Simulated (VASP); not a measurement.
# GeSe (Fm-3m) in VASP: a series of runs, part 2 of 2

VASP 6.6.1. The steps go on from the part before.

## (3) Single point, PBE+D3(BJ)

This run uses another cell than the first one, of 19.82 Å³/atom, 0.910 times its volume.

Contents of INCAR:

```
ALGO = Normal
EDIFF = 1E-7
ENCUT = 520
GGA = PE
ISIF = 2
ISMEAR = 0
IVDW = 12
LASPH = True
LCHARG = True
LELF = True
LREAL = False
LVHAR = True
LWAVE = False
NBANDS = 17
NELM = 100
PREC = Accurate
SIGMA = 0.01
```

Contents of KPOINTS:

```
k-points
0
Gamma
  12 12 12
```

Contents of POSCAR:

```
GeSe
1.0
    0.0000000000      2.7060878503      2.7060878503
    2.7060878503      0.0000000000      2.7060878503
    2.7060878503      2.7060878503      0.0000000000
Ge Se
1 1
Direct
    0.0000000000      0.0000000000      0.0000000000
    0.5000000000      0.5000000000      0.5000000000
```

Potentials or basis: VASP PAW PBE potentials, release 64 (Ge_d, Se).

Run with:

```
$ cat potpaw_PBE.64/Ge_d/POTCAR potpaw_PBE.64/Se/POTCAR > POTCAR
$ mpirun -np 1 vasp_std > vasp.out
```

OUTCAR:

```text
EDIFF = 1E-7
   ENCUT = 520
   GGA = PE
   ISIF = 2
   ISMEAR = 0
   IVDW = 12
   LASPH = True
   LREAL = False
   NELM = 100
   PREC = Accurate
 IVDW          = 12

 ion  position               nearest neighbor table
   1  0.000  0.000  0.000-   2 2.71   2 2.71   2 2.71   2 2.71   2 2.71   2 2.71
   2  0.500  0.500  0.500-   1 2.71   1 2.71   1 2.71   1 2.71   1 2.71   1 2.71

  LATTYP: Found a face centered cubic cell.
 ALAT       =     5.4121757006

  Lattice vectors:

 A1 = (   0.0000000000,   2.7060878503,   2.7060878503)
 A2 = (   2.7060878503,   0.0000000000,   2.7060878503)
 A3 = (   2.7060878503,   2.7060878503,   0.0000000000)

Analysis of symmetry for initial positions (statically):
=====================================================================
 Subroutine PRICEL returns:
 Original cell was already a primitive cell.

 Routine SETGRP: Setting up the symmetry group for a
 face centered cubic supercell.

 Subroutine GETGRP returns: Found 48 space group operations
 (whereof 48 operations were pure point group operations)
 out of a pool of 48 trial point group operations.

The static configuration has the point symmetry O_h .

Analysis of symmetry for dynamics (positions and initial velocities):
=====================================================================
 Subroutine PRICEL returns:
 Original cell was already a primitive cell.

 Routine SETGRP: Setting up the symmetry group for a
 face centered cubic supercell.

 Subroutine GETGRP returns: Found 48 space group operations
 (whereof 48 operations were pure point group operations)
 out of a pool of 48 trial point group operations.

The dynamic configuration has the point symmetry O_h .

 Subroutine INISYM returns: Found 48 space group operations
 (whereof 48 operations are pure point group operations),
 and found     1 'primitive' translations

----------------------------------------------------------------------------------------

                                     Primitive cell

  volume of cell :      39.6329

  direct lattice vectors                    reciprocal lattice vectors
     0.000000000  2.706087850  2.706087850    -0.184768577  0.184768577  0.184768577
     2.706087850  0.000000000  2.706087850     0.184768577 -0.184768577  0.184768577
     2.706087850  2.706087850  0.000000000     0.184768577  0.184768577 -0.184768577

  length of vectors
     3.826986139  3.826986139  3.826986139     0.320028562  0.320028562  0.320028562

  position of ions in fractional coordinates (direct lattice)
     0.000000000  0.000000000  0.000000000
     0.500000000  0.500000000  0.500000000

  ion indices of the primitive-cell ions
   primitive index   ion index
                 1           1
                 2           2

----------------------------------------------------------------------------------------

 KPOINTS: k-points

Automatic generation of k-mesh.
 Grid dimensions read from file:
 generate k-points for:   12   12   12

 Generating k-lattice:

  Cartesian coordinates                     Fractional coordinates (reciprocal lattice)
    -0.015397381  0.015397381  0.015397381     0.083333333  0.000000000  0.000000000
     0.015397381 -0.015397381  0.015397381     0.000000000  0.083333333  0.000000000
     0.015397381  0.015397381 -0.015397381     0.000000000  0.000000000  0.083333333

  Length of vectors
     0.026669047  0.026669047  0.026669047

  Shift w.r.t. Gamma in fractional coordinates (k-lattice)
     0.000000000  0.000000000  0.000000000

 Subroutine IBZKPT returns following result:
 ===========================================

 Found     72 irreducible k-points:

 Following reciprocal coordinates:
            Coordinates               Weight
  0.000000  0.000000  0.000000      1.000000
  0.083333  0.000000  0.000000      8.000000
  0.166667  0.000000  0.000000      8.000000
  0.250000  0.000000  0.000000      8.000000
  0.333333  0.000000  0.000000      8.000000
  0.416667  0.000000  0.000000      8.000000
[... 16 lines left out ...]
  0.500000  0.166667  0.000000     24.000000
 -0.416667  0.166667  0.000000     24.000000
 [... further k-points ...]
   k-points           NKPTS =     72   k-points in BZ     NKDIM =     72   number of bands    NBANDS=     17
   number of dos      NEDOS =    301   number of ions     NIONS =      2
   total plane-waves  NPLWV =  21952
   dimension x,y,z NGX =    28 NGY =   28 NGZ =   28
   dimension x,y,z NGXF=    56 NGYF=   56 NGZF=   56
   ions per type =               1   1
   NGX,Y,Z   is equivalent  to a cutoff of  12.16, 12.16, 12.16 a.u.
   NGXF,Y,Z  is equivalent  to a cutoff of  24.33, 24.33, 24.33 a.u.
 SYSTEM =  unknown system
   PREC   = accura    normal or accurate (medium, high low for compatibility)
   ISTART =      0    job   : 0-new  1-cont  2-samecut
   ICHARG =      2    charge: 1-file 2-atom 10-const
   ISPIN  =      1    spin polarized calculation?
   LNONCOLLINEAR =      F non collinear calculations
   LSORBIT =      F    spin-orbit coupling
   LASPH  =      T    aspherical Exc in radial PAW
   ENCUT  =  520.0 eV  38.22 Ry    6.18 a.u.   7.12  7.12  7.12*2*pi/ulx,y,z
   NELM   =    100;   NELMIN=  2; NELMDL= -5     # of ELM steps
   EDIFF  = 0.1E-06   stopping-criterion for ELM
   LREAL  =      F    real-space projection
   EDIFFG = 0.1E-05   stopping-criterion for IOM
   NSW    =      0    number of steps for IOM
   IBRION =     -1    ionic relax: 0-MD 1-quasi-New 2-CG
   NFREE  =      0    steps in history (QN), initial steepest desc. (CG)
   ISIF   =      2    stress and relaxation
   ISYM   =      2    0-nonsym 1-usesym 2-fastsym
   POTIM  = 0.5000    time-step for ionic-motion
   TEBEG  =    0.0;   TEEND  =   0.0 temperature during run
   PSTRESS=    0.0 pullay stress
   NELECT =      20.0000    total number of electrons
   NUPDOWN=      -1.0000    fix difference up-down
   EMIN   =  10.00;   EMAX   =-10.00  energy-range for DOS
   EFERMI =   0.00;   METHOD = LEGACY
   ISMEAR =     0;   SIGMA  =   0.01  broadening in eV -4-tet -1-fermi 0-gaus
   EFERMI_NEDOS =   21; number of points for ismear=-14 and -15
   IALGO  =     38    algorithm
   IMIX   =      4    mixing-type and parameters
     AMIX     =   0.40;   BMIX     =  1.00
     AMIX_MAG =   1.60;   BMIX_MAG =  1.00
  volume/ion in A,a.u.               =      19.82       133.73
  Fermi-wavevector in a.u.,A,eV,Ry     =   1.303366  2.463004 23.113061  1.698762
  Thomas-Fermi vector in A             =   2.434372
   LORBIT       =      0    0 simple, 1 ext, 2 COOP (PROOUT), +10 PAW based schemes
   GGA     = PE    functional components
   LHFCALC =     F    Hartree Fock is set to
   AEXX    =    0.0000 exact exchange contribution
   IVDW    =    12    specifies the selected vdW correction
   LEPSILON=     F    determine dielectric tensor
   LRPA    =     F    only Hartree local field effects (RPA)
 non-spin polarized calculation
 Gauss-broadening in eV      SIGMA  =   0.01
  energy-cutoff  :      520.00
  volume of cell :       39.63
 maximum number of plane-waves:      1090
   NGX = 15   NGY = 15   NGZ = 15

 number of electron      19.9999983 magnetization

 Free energy of the ion-electron system (eV)
  ---------------------------------------------------
  ext. energy  EPLUGINS =         0.00000000
  ---------------------------------------------------
  free energy    TOTEN  =        -8.27780121 eV

  energy without entropy =       -8.27780121  energy(sigma->0) =       -8.27780121

 E-fermi :   6.6435     XC(G=0): -10.6759

 val. band max:        6.5464689615   @ k =   0.5000   0.0000   0.0000
 cond. band min:       6.9546074183   @ k =  -0.3333   0.0833   0.0000
 fundamental gap:      0.4081384568
 Fermi energy:         6.6434939220

 k-point     1 :       0.0000    0.0000    0.0000
  band No.  band energies     occupation
      1     -18.6171      2.00000
      2     -18.6171      2.00000
      3     -18.6108      2.00000
      4     -18.6108      2.00000
      5     -18.6108      2.00000
      6      -9.3457      2.00000
[... 9 lines left out ...]
     16      12.2997      0.00000
     17      14.9572      0.00000
[... 441 lines left out ...]
 k-point    24 :      -0.4167    0.1667    0.0000
  band No.  band energies     occupation
      1     -18.6243      2.00000
      2     -18.6204      2.00000
      3     -18.6083      2.00000
      4     -18.6045      2.00000
      5     -18.6031      2.00000
      6      -7.3814      2.00000
[... 9 lines left out ...]
     16      16.6604      0.00000
     17      20.1063      0.00000

 [... further k-points ...]

------------------------ aborting loop because EDIFF is reached ----------------------------------------

 Edisp (eV)   -0.77762

 E8    (eV) :    -0.3329

  FORCE on cell =-STRESS in cart. coord.  units (eV):
  Direction    XX          YY          ZZ          XY          YZ          ZX
  --------------------------------------------------------------------------------------
  -------------------------------------------------------------------------------------
  Total       1.80986     1.80986     1.80986     0.00000    -0.00000     0.00000
  in kB      73.16447    73.16447    73.16447     0.00000    -0.00000     0.00000
  external pressure =       73.16 kB  Pullay stress =        0.00 kB

 VOLUME and BASIS-vectors are now :
 -----------------------------------------------------------------------------
  energy-cutoff  :      520.00
  volume of cell :       39.63
      direct lattice vectors                 reciprocal lattice vectors
     0.000000000  2.706087850  2.706087850    -0.184768577  0.184768577  0.184768577
     2.706087850  0.000000000  2.706087850     0.184768577 -0.184768577  0.184768577
     2.706087850  2.706087850  0.000000000     0.184768577  0.184768577 -0.184768577

 POSITION                                       TOTAL-FORCE (eV/Angst)
 -----------------------------------------------------------------------------------
      0.00000      0.00000      0.00000         0.000000      0.000000     -0.000000
      2.70609      2.70609      2.70609        -0.000000     -0.000000      0.000000
 -----------------------------------------------------------------------------------
    total drift:                               -0.000000      0.000000      0.000000

  FREE ENERGIE OF THE ION-ELECTRON SYSTEM (eV)
  ---------------------------------------------------
  free  energy   TOTEN  =        -9.0554194226 eV

  energy  without entropy=       -9.0554194226  energy(sigma->0) =       -9.05541942
```

stdout:

```text
POSCAR found type information on POSCAR GeSe
 POSCAR found :  2 types and       2 ions
 scaLAPACK will be used
 LDA part: xc-table for (Slater+PW92), standard interpolation
 POSCAR, INCAR and KPOINTS ok, starting setup
 FFT: planning ... GRIDC
 FFT: planning ... GRID_SOFT
 FFT: planning ... GRID
 WAVECAR not read
 entering main loop
```

It took 25 s on 1 thread of Intel Xeon Platinum 8559C (Emerald Rapids), shared host; peak memory 0.2 GiB.

What came out:

```yaml
Free_energy: -9.0554 eV
Pressure: 7.3 GPa
Band_gap_on_the_k_mesh: 0.41 eV, indirect (least direct gap 0.45 eV)
Dispersion_energy_per_atom: -0.389 eV
```

Levels at points of the mesh, in eV from the valence-band top:
```tsv
k point	band 6	band 7	band 8	band 9	band 10	band 11	band 12	band 13	band 14	band 15
(0.00, 0.00, 0.00)	-15.89	-4.93	-2.65	-2.65	-2.65	4.46	4.46	4.46	5.75	5.75
(0.50, 0.00, 0.00)	-14.07	-10.24	-2.41	-2.41	0.00	0.45	0.45	0.55	9.81	11.41
(0.50, 0.50, 0.00)	-13.64	-7.42	-7.32	-4.79	-4.79	2.29	6.33	6.33	7.92	11.16
```
